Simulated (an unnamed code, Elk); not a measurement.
ThTe: levels along high-symmetry lines

```yaml
crystal:
  lattice:
    - [3.82700, 0.00000, 0.00000]
    - [0.00000, 3.82700, 0.00000]
    - [0.00000, 0.00000, 3.82700]
  atoms:
    - { symbol: Th, position: [0.00000, 0.00000, 0.00000] }
    - { symbol: Te, position: [0.50000, 0.50000, 0.50000] }
```

Atom numbers follow the list: Th1, Te2.

The cell is COD entry 9008792, as deposited and not checked against the literature; nothing was relaxed.

Spin–orbit coupling is left out, though it moves levels of the heavy atoms by tenths of an eV or more.

These are results of DFT, PBE, all-electron APW+lo, Dirac cores, scalar-relativistic bands (Elk 11.2.3 with local patches), not measurements.

Sampling and basis: a Γ-centred 9×9×9 k mesh, Fermi–Dirac smearing of 0.0816 eV, R·Kmax = 8 on the mean sphere radius, lmax = 10, no spin polarisation; local orbitals for empty d or f shells were added to the species files; the unnamed code's LAPW agrees with Elk's plain run of this crystal in finding no gap (where the two part, Elk's levels and gaps are left out).

Points in fractions of the reciprocal vectors of this cell: Γ (0, 0, 0), X (0, 0.5, 0), M (0.5, 0.5, 0), R (0.5, 0.5, 0.5). The path joins them by straight lines in the order Γ–X–M–Γ–R–X–R–M; legs that retrace an earlier one aren't tabulated. Energies are in eV from the Fermi level.

Question: Is there a gap?

Answer: none: bands cross the Fermi level, a metal.

Question: List the levels between -20 and 8.5 eV at the symmetry points.

Answer: 
Γ: -17.75 (×3), -13.17, -2.12 (×2), -2.01 (×3), 1.38 (×3), 1.61, 1.86, 2.81 (×3), 3.32 (×3), 8.27 (×2)
X: -18.76, -17.64 (×2), -11.49, -6.59, -2.92 (×2), -1.14, 0.27, 1.19, 1.40 (×2), 1.59, 2.25 (×2), 3.90, 4.41, 5.49 (×2), 5.64, 5.95, 7.47
M: -18.46 (×2), -17.57, -12.05, -4.09 (×2), -1.87 (×2), 0.89 (×2), 1.29 (×2), 1.29, 1.98 (×2), 2.20, 2.30, 3.09, 6.04, 6.34
R: -18.28 (×3), -11.21, -5.90 (×3), 1.47 (×3), 2.07 (×3), 2.12, 4.63 (×3), 6.35 (×2), 7.01 (×3), 7.82

Wall time of the runs with 2 atoms in the input: unnamed code, 10 s on one thread (processor not recorded). Some hosts were shared, and the unnamed code was a development build.
